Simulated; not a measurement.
# YTe (Fm-3m): electronic heat capacity and spin susceptibility from the density of states

All numbers below come from DFT r2SCAN, scalar-relativistic, plane waves, PAW.

Settings: cutoff 500 eV, Γ-centred mesh 12×12×12 on the computed 2-atom cell, Gaussian smearing of 0.10 eV; no spin polarisation.

Relaxed cell: Fm-3m, a = 6.165 Å, b = 6.165 Å, c = 6.165 Å, α = 90.00°, β = 90.00°, γ = 90.00°, 2 atoms in the primitive cell. Whether it is the stable form of this composition wasn't checked.

The density of states at the Fermi level is 1.147 states/eV in the cell of 2 atoms (1 formula unit; both spins, tetrahedra on a 18×18×18 mesh).

Task: What Sommerfeld coefficient and Pauli susceptibility does this give?

Result: Per formula unit N(E_F) = 1.147 states/eV. γ = (π²/3) k_B² N(E_F) N_A = 2.357 mJ/(mol K²) per state/eV, so γ = 2.7 mJ/(mol K²), a mole of formula units. χ_P = μ_B² N(E_F) N_A = 3.23×10⁻⁵ emu/mol per state/eV gives 3.7×10⁻⁵ emu/mol. This is the bare band result: a measured γ of the same phase is as a rule larger by a factor 1 + λ from phonons and spin fluctuations, the spin part of χ is larger by the Stoner factor, and a measured χ also holds orbital and core terms. N(E_F) at one energy is sensitive to the mesh where the density of states has sharp peaks.

Spin-orbit coupling is left out, which matters for the bands of heavy elements.

Cost: 1 run of about 0.67 core-minutes, on Arm Neoverse V1 (shared hosts).